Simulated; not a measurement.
Crystal: P2W.

```
W P
1.0
     4.25000   -1.58400    0.00000
     4.25000    1.58400    0.00000
    -3.66134    0.00000    6.50659
W P
2 4
Direct
  0.15820 0.15820 0.70650
  0.84180 0.84180 0.29350
  0.40120 0.40120 0.60320
  0.59880 0.59880 0.39680
  0.86200 0.86200 0.97590
  0.13800 0.13800 0.02410
```

```yaml
Program: an electronic-structure code
Task: relaxation of cell and atoms
Functional: PBEsol
Potentials_or_basis: built-in PAW
Cutoff: "420 eV (not typed: the program's choice for these potentials)"
k_mesh: 9 × 9 × 4
Occupations: fermi-dirac, width 0.05 eV
Spin: no spin polarisation
Hubbard_terms: W d U = 8 eV
```

At the start: volume 14.60 Å³/atom.

How do energy, volume and symmetry change on relaxing?

It ends after 7 steps and the volume is 14.46 Å³/atom (-1.0 %); space group C2/m (No. 12, to 0.05 Å).

The path:
| step | energy change (eV) | largest force (eV/Å) | volume (Å³) |
| --- | --- | --- | --- |
| 1 | 0.0000 | 0.3966 | 87.60 |
| 2 | -0.0240 | 0.2588 | 86.89 |
| 3 | -0.0291 | 0.1434 | 86.59 |
| 4 | -0.0308 | 0.0286 | 86.73 |
| 5 | -0.0309 | 0.0114 | 86.75 |
| 6 | -0.0309 | 0.0036 | 86.76 |
| 7 | -0.0307 | 0.0036 | 86.76 |

Final structure:
```yaml
crystal:
  lattice:
    - [4.22292, -1.57843, -0.00056]
    - [4.22292, 1.57843, -0.00056]
    - [-3.63887, 0.00000, 6.50855]
  atoms:
    - { symbol: W, position: [0.16168, 0.16168, 0.70781] }
    - { symbol: W, position: [0.83832, 0.83832, 0.29219] }
    - { symbol: P, position: [0.40185, 0.40185, 0.59792] }
    - { symbol: P, position: [0.59815, 0.59815, 0.40208] }
    - { symbol: P, position: [0.86305, 0.86305, 0.97668] }
    - { symbol: P, position: [0.13695, 0.13695, 0.02332] }
```

Caveat: the plane-wave basis is chosen anew once the cell has moved, so the energies of steps on either side of that aren't comparable; U without spin polarisation on a metal has little footing; the PAW data sets come from PBE, with cores solved anew for the run's functional, which leaves a small shift of forces and pressure; the U is typed as a test and isn't derived for this compound.

Cost: the PBEsol+U cell relaxation behind this (6 atoms in its input) needed 54 s of wall time on 2 threads of Intel Xeon Platinum 8488C (Sapphire Rapids), with a peak memory of 0.73 GiB. Command: `dft run input.yaml --threads 2 --pin off --max-ram 5632MiB --backend cpu --events-out ev --progress --plain --runs-dir out`. The host was shared, so the time is rough. The program was a development build.
